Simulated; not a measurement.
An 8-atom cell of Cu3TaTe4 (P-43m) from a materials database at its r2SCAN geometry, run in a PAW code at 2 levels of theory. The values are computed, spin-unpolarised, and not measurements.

The r2SCAN input:
```yaml
crystal:
  lattice:
    - [5.9615457976, 0.0, 0.0]
    - [0.0, 5.9615457976, 0.0]
    - [0.0, 0.0, 5.9615457976]
  atoms:
    - { symbol: Ta, position: [0.0, 0.0, 0.0] }
    - { symbol: Cu, position: [0.0, 0.5, 0.0] }
    - { symbol: Cu, position: [0.5, 0.0, 0.0] }
    - { symbol: Cu, position: [0.0, 0.0, 0.5] }
    - { symbol: Te, position: [0.2564132642, 0.7435867358, 0.7435867358] }
    - { symbol: Te, position: [0.2564132642, 0.2564132642, 0.2564132642] }
    - { symbol: Te, position: [0.7435867358, 0.2564132642, 0.7435867358] }
    - { symbol: Te, position: [0.7435867358, 0.7435867358, 0.2564132642] }
kpoints:
  mp_grid: { grid: [4, 4, 4] }
  band_path:
    path:
      - [0.0, 0.0, 0.0]
      - [0.0, 0.5, 0.0]
      - [0.5, 0.5, 0.0]
      - [0.5, 0.5, 0.5]
      - [0.0, 0.0, 0.5]
      - [0.5, 0.5, 0.2]
    npoints: 1
hamiltonian:
  xc: r2scan
scf:
  occupations: { method: fixed }
  n_extra_bands: 6
output:
  forces: true
  stress: true
  eigenvalues: true
```

Main results, then, where recorded, the levels near the gap in eV from the Fermi energy (columns number the bands from 0), one row a point of the path (Γ, X, M, R, X, R–M (0.60)):
```
Crystal: 8 atoms, lattice volume = 211.874 Å³
Symmetry: 24 space group operations
Space group: P-43m (ITA 215)
```
```
Basis set: ecut = 500 eV, 5449 PW (Γ)
k-points: 10 of 64 (time reversal used)
SCF converged after 10 iterations
Free energy (F): -57819.930556 eV
Fermi energy:    9.010917 eV
--- Forces (eV/Å), atoms counted from 1 ---
  atom   1  Ta      0.00000      0.00000      0.00000
  atom   2  Cu      0.00000      0.00000      0.00000
  atom   3  Cu      0.00000      0.00000      0.00000
  atom   4  Cu      0.00000      0.00000      0.00000
  atom   5  Te      0.00053    -0.00053    -0.00053
  atom   6  Te      0.00053      0.00053      0.00053
  atom   7  Te    -0.00053      0.00053    -0.00053
  atom   8  Te    -0.00053    -0.00053      0.00053
--- Stress (GPa, compression-positive) ---
       -0.004303       0.000000       0.000000
        0.000000      -0.004303       0.000000
        0.000000       0.000000      -0.004303
  P = ⅓ Tr σ = -0.0043 GPa (-0.043 kbar)
```
```tsv
band_63	band_64	band_65	band_66	band_67	band_68	band_69
-1.560	-0.345	-0.345	-0.345	1.618	1.618	1.830
-1.539	-1.314	-0.531	-0.531	1.316	1.840	2.147
-1.508	-0.876	-0.876	-0.242	1.627	1.955	2.410
-1.614	0.000	0.000	0.000	2.173	2.173	2.477
-1.539	-1.314	-0.531	-0.531	1.316	1.840	2.147
-1.545	-0.688	-0.688	-0.161	1.614	2.282	2.332
```

The r2SCAN gap is indirect, 1.32 eV (R to X), below the direct gap of 1.77 eV at R–M (0.60 of the way from R).

Q: In the first input these blocks are replaced (the band path and keys that only write files left aside):
```yaml
hamiltonian:
  xc: pbe0
```
What comes out?

A:
```
Basis set: ecut = 420 eV, 4139 PW (Γ)
k-points: 10 of 64 (time reversal used)
hybrid outer 1: dexx = +9.182e-2 eV, tail = 5.29e-4 eV
hybrid outer 2: dexx = +5.042e-6 eV, tail = 2.59e-7 eV, Δε = 5.27e-3 eV, ΔF = 4.51e-4 eV/Å
hybrid outer 3: dexx = +7.785e-9 eV, tail = 5.51e-9 eV, Δε = 2.55e-4 eV, ΔF = 2.89e-5 eV/Å
hybrid SCF converged: 3 outer / 20 inner (+5 warm-up)
Free energy (F): -57740.308447 eV
Fermi energy:    8.321946 eV
--- Forces (eV/Å), atoms counted from 1 ---
  atom   1  Ta      0.00000      0.00000      0.00000
  atom   2  Cu      0.00000      0.00000      0.00000
  atom   3  Cu      0.00000      0.00000      0.00000
  atom   4  Cu      0.00000      0.00000      0.00000
  atom   5  Te    -0.08110      0.08110      0.08110
  atom   6  Te    -0.08110    -0.08110    -0.08110
  atom   7  Te      0.08110    -0.08110      0.08110
  atom   8  Te      0.08110      0.08110    -0.08110
--- Stress (GPa, compression-positive) ---
        0.495803       0.000000       0.000000
        0.000000       0.495803       0.000000
        0.000000       0.000000       0.495803
  P = ⅓ Tr σ = 0.4958 GPa (4.958 kbar)
```
```tsv
band_63	band_64	band_65	band_66	band_67	band_68	band_69
-1.775	-0.527	-0.527	-0.527	2.780	2.780	2.945
-1.903	-1.903	-0.658	-0.658	2.452	2.989	3.339
-1.850	-1.053	-1.053	-0.246	2.757	3.170	3.705
-1.928	0.000	0.000	0.000	3.426	3.426	3.725
-1.903	-1.903	-0.658	-0.658	2.452	2.989	3.339
-1.880	-0.811	-0.811	-0.163	2.786	3.493	3.612
```
PBE0 gives an indirect gap of 2.45 eV, from R to X; the least direct gap is 2.95 eV at R–M (0.60 of the way from R). The mean stress, +0.5 GPa, is small, and the program warns that its thresholds are loose for a hybrid's stress.

Totals of different functionals can't be compared.

No spin-orbit coupling is included; it can move band edges with weight on the heavy atoms by tenths of an eV.

The meshes of the hybrids are coarse, so their gaps aren't converged to the digits shown.

Wall-clock times with 8 atoms in the input: r2SCAN single point, 15 s; PBE band structure, 25 s; PBE relaxation, 37 s; r2SCAN relaxation, 60 s; PBE0 single point, 5.4 min. They ran on 4 threads of Arm Neoverse V1. Launch command: `dft run input.yaml --threads 4 --pin off --max-ram 5529MiB --backend cpu --events-out ev --progress --plain --runs-dir out`. The times give a sense of scale, and aren't a controlled comparison. The hosts were shared, so the times are rough. The program was a development build.
